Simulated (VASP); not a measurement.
A run of VASP 6.6.1 is set up as follows.

The input INCAR:

```
  ALGO = Normal
  EDIFF = 1E-7
  ENCUT = 520
  GGA = CA
  ISIF = 2
  ISMEAR = 0
  LASPH = True
  LCHARG = False
  LREAL = False
  LWAVE = False
  NBANDS = 11
  NELM = 80
  PREC = Accurate
  SIGMA = 0.02
```

File KPOINTS:

```
k-points
0
Gamma
  10 10 10
```

Contents of POSCAR:

```
SiC
1.0
    0.0000000000      2.1790000000      2.1790000000
    2.1790000000      0.0000000000      2.1790000000
    2.1790000000      2.1790000000      0.0000000000
Si C
1 1
Direct
    0.0000000000      0.0000000000      0.0000000000
    0.7500000000      0.7500000000      0.7500000000
```

Potentials or basis: VASP PAW LDA potentials, release 54 (Si, C).

Launch:

```bash
$ cat potpaw_LDA.54/Si/POTCAR potpaw_LDA.54/C/POTCAR > POTCAR
$ mpirun -np 1 vasp_std > vasp.out
```

(1) What does it give for the pressure?

(2) Estimate the band gap on the k mesh.

Answers

(1) -4.0 GPa.

(2) 1.30 eV, indirect (least direct gap 4.50 eV).

**Measured values to compare with.**

“Insight into the structural, elastic and electronic properties of a new orthorhombic 6O-SiC polytype”, 2020, pmc:7200658 quotes, for a bulk crystal of SiC: band gap 2.4 eV (indirect).

Measured gap of SiC: 2.4 eV (indirect; quoted in “Insight into the structural, elastic and electronic properties of a new orthorhombic 6O-SiC polytype”, 2020, pmc:7200658). This calculation gives 1.30 eV (-1.10 eV). The value is that of LDA on a finite k mesh, which can miss the band edges, without temperature or zero-point motion. Semilocal functionals fall short of measured gaps as a rule.

Cost: the LDA single point behind this (2 atoms in its input) took 18 s of wall time on one MPI rank of AMD EPYC 7R43 (Zen 3). The host was shared with other jobs, which can slow a run.
